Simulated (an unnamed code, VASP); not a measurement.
**One calculation of BaO, two programs**

```xyz
4
Lattice="3.8186 0.0000 0.0000 -1.9093 3.3070 0.0000 0.0000 0.0000 6.6542" Properties=species:S:1:pos:R:3 pbc="T T T"
Ba    1.9093    1.1023    4.9906
Ba    0.0000    2.2047    1.6635
O     0.0000    0.0000    0.0000
O     0.0000    0.0000    3.3271
```

The cell comes from a database or a generator and needn't be the stable form of this composition.

Alike in both runs: task single point; functional HSE(alpha, omega); k mesh 4 × 4 × 2; occupations fermi-dirac, width 0.05 eV; no spin polarisation.

|  | VASP | unnamed code |
| --- | --- | --- |
| version | VASP 6.6.1 | unnamed code |
| potentials or method | VASP PAW PBE potentials, release 64 (Ba_sv, O) | unnamed-code PAW |
| plane-wave cutoff (eV) | 520 | 420 |
| valence electrons in the cell | 32 | 32 |

The unnamed code gave:

* gap on the k mesh at the Fermi level (eV): 4.14
* least direct gap on the mesh (eV): 4.20
* pressure (GPa): -2.0
* largest component of the traceless stress (GPa): 0.05

Task: Which values does VASP return?

Result: gap on the k mesh at the Fermi level (eV): 4.02; least direct gap on the mesh (eV): 4.11; pressure (GPa): -0.5; largest component of the traceless stress (GPa): 0.08.

Caveats: the k mesh is coarse (spacing up to 0.47 Å⁻¹), so the values aren't converged, least of all with exact exchange; spin-orbit coupling is left out, which moves the levels of the heavy elements; the PAW data sets were made with another functional, which shifts forces and pressure a little (VASP); the PAW data sets come from PBE, with cores solved anew for the run's functional, which leaves a small shift of forces and pressure (unnamed code); the thresholds are loose for stress (unnamed code). A k mesh can miss the band edges.

Cost of the runs:

- unnamed code: 9.1 s of wall time on 1 NVIDIA H100 GPU, with 2 threads of an AMD EPYC 7R13 (Zen 3).

Each time is that of a single run on a host shared with other jobs, which can slow it. A run may also have computed things that aren't shown. The unnamed code was a development build.
